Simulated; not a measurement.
# Moments of Co3W against volume

Theory: DFT PBEsol, scalar-relativistic, plane waves, PAW.

```
Co W
1.0
     3.56687    0.00000    0.00000
     0.00000    3.56687    0.00000
     0.00000    0.00000    3.56687
Co W
3 1
Direct
  0.50000 0.50000 0.00000
  0.50000 0.00000 0.50000
  0.00000 0.50000 0.50000
  0.00000 0.00000 0.00000
```

```
plane-wave cutoff                               : 420 eV
Γ-centred k-mesh                                : 12×12×12
occupation rule                                 : Gaussian smearing, 0.1 eV
list of starting moments (μB, in atom order)    : 3 3 -3 0
check for lower electronic states after the SCF : off
```

The cell is scaled evenly at fixed fractional positions, V₀ being the volume of the cell shown; start: ferrimagnetic in the cell, signs ++-. The states are those that the runs reached from these starts; a lower one can exist. Energies are extrapolated to zero smearing.

Site moments are spin moments in atom-centred spheres that scale with the neighbour distance.

```
 V/V₀  E above lowest (meV/atom) P (GPa) cell moment (μB) site moments (μB)
0.800                      556.5    102.5              0.00          none over 0.05
0.860                      223.3     57.1              0.00          none over 0.05
0.920                       53.1     24.8              0.27           Co +0.11 (×3)
0.960                        6.2      8.8              0.45           Co +0.19 (×3)
1.000                        0.0     -4.1              0.60  Co +0.25 (×3), W -0.07
1.040                          ?        ?                 ?                       ?
1.100                      112.8    -25.9              0.84  Co +0.37 (×3), W -0.14
1.180                          ?        ?                 ?                       ?
```

(1) Fill in the withheld rows.

## Answers

(1) The withheld rows:

| V/V₀ | E above lowest (meV/atom) | P (GPa) | cell moment (μB) | site moments (μB) |
| --- | --- | --- | --- | --- |
| 1.040 | 26.3 | -14.3 | 0.72 | Co +0.30 (×3), W -0.10 |
| 1.180 | 290.7 | -36.2 | 0.92 | Co +0.42 (×3), W -0.19 |

Cost: 8 runs of about 12 core-minutes in all, on Arm Neoverse V1 (shared hosts).